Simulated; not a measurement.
## Spin-resolved density of states of GdGe (Cmcm)

```yaml
crystal:
  lattice:
    - [2.14675, -5.43587, 0.00000]
    - [2.14675, 5.43587, 0.00000]
    - [0.00000, 0.00000, 4.00180]
  atoms:
    - { symbol: Gd, position: [0.14088, 0.85912, 0.75000] }
    - { symbol: Gd, position: [0.85912, 0.14088, 0.25000] }
    - { symbol: Ge, position: [0.41956, 0.58044, 0.75000] }
    - { symbol: Ge, position: [0.58044, 0.41956, 0.25000] }
```

The source of the geometry is a structure from the Materials Project; atoms and cell stay fixed.

Functional, mesh and filling: PBE, 6×6×6 k mesh, Fermi–Dirac smearing of 0.03 eV. LAPW is all-electron LAPW. Site moments are integrated in spheres about the atoms. Start moments (μB): Gd1 7.1, Gd2 7.1.

Density of states, smoothed by a Gaussian of 0.15 eV:

| E − E_F (eV) | majority (states/eV/cell) | minority (states/eV/cell) |
| --- | --- | --- |
| -7.00 | 0.77 | 0.83 |
| -6.60 | 0.37 | 0.49 |
| -6.20 | 0.02 | 0.12 |
| -5.80 | 0.00 | 0.00 |
| -5.40 | 0.00 | 0.00 |
| -5.00 | 0.47 | 0.00 |
| -4.60 | 32.01 | 0.00 |
| -4.20 | 4.21 | 0.13 |
| -3.80 | 0.92 | 0.58 |
| -3.40 | 1.16 | 1.12 |
| -3.00 | 1.17 | 1.17 |
| -2.60 | 1.14 | 1.21 |
| -2.20 | 1.82 | 1.42 |
| -1.80 | 2.15 | 2.09 |
| -1.40 | 0.90 | 1.39 |
| -1.00 | 1.08 | 0.55 |
| -0.60 | 1.39 | 0.63 |
| -0.20 | 1.24 | 1.59 |
| 0.20 | 0.86 | 3.15 |
| 0.60 | 0.79 | 24.98 |
| 1.00 | 0.81 | 8.44 |
| 1.40 | 1.00 | 1.28 |
| 1.80 | 1.65 | 0.80 |
| 2.20 | 2.14 | 1.09 |
| 2.60 | 2.01 | 1.60 |
| 3.00 | 1.57 | 2.03 |
| 3.40 | 2.71 | 1.95 |
| 3.80 | 1.71 | 1.37 |
| 4.20 | 1.70 | 2.53 |

What spin moment does the cell carry?

14.61 μB. Site moments (μB): Gd1 7.11, Gd2 7.11, Ge3 -0.03, Ge4 -0.03.

Löwdin populations of d and f shells (filled inner shells left out):

| shell | up | down |
| --- | --- | --- |
| Gd1 5d | 1.34 | 0.90 |
| Gd1 4f | 6.99 | 0.10 |
| Gd2 5d | 1.34 | 0.90 |
| Gd2 4f | 6.99 | 0.10 |

Further occupied bands lie below the window, the nearest with its top at -8.2 eV.

Without U a semilocal functional puts the f levels too near the Fermi level, which can change moments and the order of magnetic states; site and cell moments are spin moments. Spin–orbit coupling is left out although heavy atoms are present. With open f shells a run can end in a state that isn't the lowest. The magnetic state is the one that this cell and start allow. It needn't be the compound's measured order, which may need a larger cell or be absent.

Cost: the run behind this (4 atoms in its input) took 2.1 min of wall time on 2 threads of Arm Neoverse V1, with a peak memory of 1.2 GiB. Launch command: `dft run input.yaml --threads 2 --pin off --max-ram 6144MiB --backend cpu --events-out ev --progress --plain --runs-dir out`. The host was shared, so the time is rough. The program was a development build.
